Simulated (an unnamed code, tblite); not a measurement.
MoPbO₄: GFN2-xTB, run from Python

These are simulated results from tblite 0.8.0, not measurements. The cell began as a measured structure and was relaxed with r2SCAN+rVV10 in plane waves (unnamed code). All runs are without spin polarisation.

It is tetragonal, I4_1/a (No. 88); conventional cell a = 5.427 Å, c = 11.968 Å, 14.68 Å³ an atom. Around Mo lie 4 O at 1.78 Å; around Pb lie 8 O at 2.59–2.62 Å; around O lie 1 Mo at 1.78 Å and 2 Pb at 2.59–2.62 Å.

tblite solves periodic systems at the zone centre alone, so the script builds a cluster of 2×2×1 conventional cells (96 atoms), which folds in a coarse mesh of k points.

The script, run.py:

```python
import json
from ase import Atoms
from ase.build import make_supercell
from ase.units import Bohr, GPa, Hartree
from tblite.interface import Calculator

atoms = Atoms(['Mo', 'Mo', 'Pb', 'Pb', 'O', 'O', 'O', 'O', 'O', 'O', 'O', 'O'],
              cell=[[-2.71326428, 2.71326428, 5.98387867], [2.71326428, -2.71326428, 5.98387867], [2.71326428, 2.71326428, -5.98387867]],
              scaled_positions=[[0.25, 0.75, 0.5], [0.5, 0.5, 0.0], [0.75, 0.25, 0.5], [0.0, 0.0, 0.0], [0.02684586, 0.90139414, 0.592229073], [0.65139414, 0.559165067, 0.37454828], [0.309165067, 0.434616786, 0.407770927], [0.184616786, 0.27684586, 0.62545172], [0.72315414, 0.34860586, 0.907770927], [0.09860586, 0.690834933, 0.12545172], [0.440834933, 0.815383214, 0.092229073], [0.565383214, 0.97315414, 0.87454828]],
              pbc=True)
cluster = make_supercell(atoms, [[0, 2, 2], [2, 0, 2], [1, 1, 0]])
calc = Calculator('GFN2-xTB', cluster.numbers, cluster.positions / Bohr, lattice=cluster.cell[:] / Bohr, periodic=cluster.pbc)
calc.set('temperature', 0.02 / Hartree)
calc.set('max-iter', 150)
res = calc.singlepoint()
levels = res.get('orbital-energies') * Hartree
nv = round(res.get('orbital-occupations').sum() / 2)
cells = len(cluster) // len(atoms)
out = {'energy_per_cell': res.get('energy') * Hartree / cells, 'homo': levels[nv - 1], 'lumo': levels[nv],
       'stress': (-res.get('virial') * Hartree / cluster.get_volume() / GPa).tolist(), 'charges': res.get('charges')[:len(atoms)].tolist(), 'electrons': 2 * nv / cells}
json.dump(out, open('results.json', 'w'))
for key, value in out.items():
    print(key, value)
```

Command: `python run.py`.

What it printed:

```
------------------------------------------------------------
  cycle        total energy    energy error   density error
------------------------------------------------------------
      1     -303.4573550594  -3.0416570E+02   6.0863842E-01
      2     -317.5735043501  -1.4116149E+01   4.6637857E-01
      3     -330.8198899664  -1.3246386E+01   1.6374592E-01
      4     -332.5218392112  -1.7019492E+00   9.1066390E-02
      5     -332.5080541510   1.3785060E-02   5.8371114E-02
      6     -332.5691815370  -6.1127386E-02   3.3175367E-02
      7     -332.6520806999  -8.2899163E-02   5.4230026E-03
      8     -332.6531872537  -1.1065538E-03   3.6797413E-03
      9     -332.6535033952  -3.1614144E-04   2.5788885E-03
     10     -332.6539796567  -4.7626158E-04   2.7134924E-04
     11     -332.6539613886   1.8268139E-05   5.4983917E-04
     12     -332.6539772216  -1.5833010E-05   2.7882003E-04
     13     -332.6539819514  -4.7297917E-06   9.0644950E-05
     14     -332.6539824526  -5.0117416E-07   2.9811880E-05
     15     -332.6539824909  -3.8319342E-08   9.7780680E-06
------------------------------------------------------------

energy_per_cell -1131.4969912628228
homo -14.03326108822217
lumo -11.052287470404961
stress [[-1.5250581435203754, -1.3534786798326677e-05, -1.779451617806418e-06], [-1.3534786798648582e-05, -1.5250695032719026, -3.6590219647897533e-06], [-1.7794516177360018e-06, -3.6590219649339395e-06, -4.926975658599808]]
charges [1.010001007467241, 1.0100109354465054, 0.6793204374016761, 0.6793317683101763, -0.42232860779414616, -0.4223412348080491, -0.42233558364941803, -0.42233035261370233, -0.42233633000534154, -0.4223311474302154, -0.4223328137100082, -0.4223369686550458]
electrons 68.0
```

The cycle table is in hartree for the whole cluster, and the lines after it are in eV (the energy for one cell). The printed stress is in GPa and positive in compression, and the pressure is its mean diagonal.

GFN2-xTB gives a gap of 2.98 eV. On the same cell, plane-wave PBE (unnamed code, 6×6×6 k points and the special points) gives a gap of 2.61 eV and r2SCAN a gap of 2.88 eV; on shared hosts these took about 16 and 35 core-seconds on the 12-atom cell. Spin-orbit coupling, left out in all these runs, can cut or reorder the gap by tenths of an eV, up to about 1 eV with Pb or Bi. xTB was fitted to molecules, so gaps, charges and pressures of solids can be far off, and the gap also depends on the size of the cluster.

The same script was run on cells scaled at fixed shape and fractional coordinates:

```
volume (Å³/atom)  energy (meV/atom)  pressure (GPa, positive in compression)  gap (eV)
           12.92               35.6                                    11.22      3.37
           13.80               -2.3                                     2.96      3.17
           14.68                0.0                                    -2.66      2.98
           15.57               25.3                                    -7.27      2.78
           16.45               78.4                                   -10.79      2.61
```

The pressure crosses zero near 14.3 Å³/atom, but the curve is too rough for a fit.

xTB was fitted mostly to molecules, and a small cluster samples few k points, so gaps, pressures and kinks along a curve can be far from a solid's.

Spin-orbit coupling is left out; in compounds of Pb, Bi, Tl or Hg it can lower a gap by up to about 1 eV, split its edges or invert the bands.
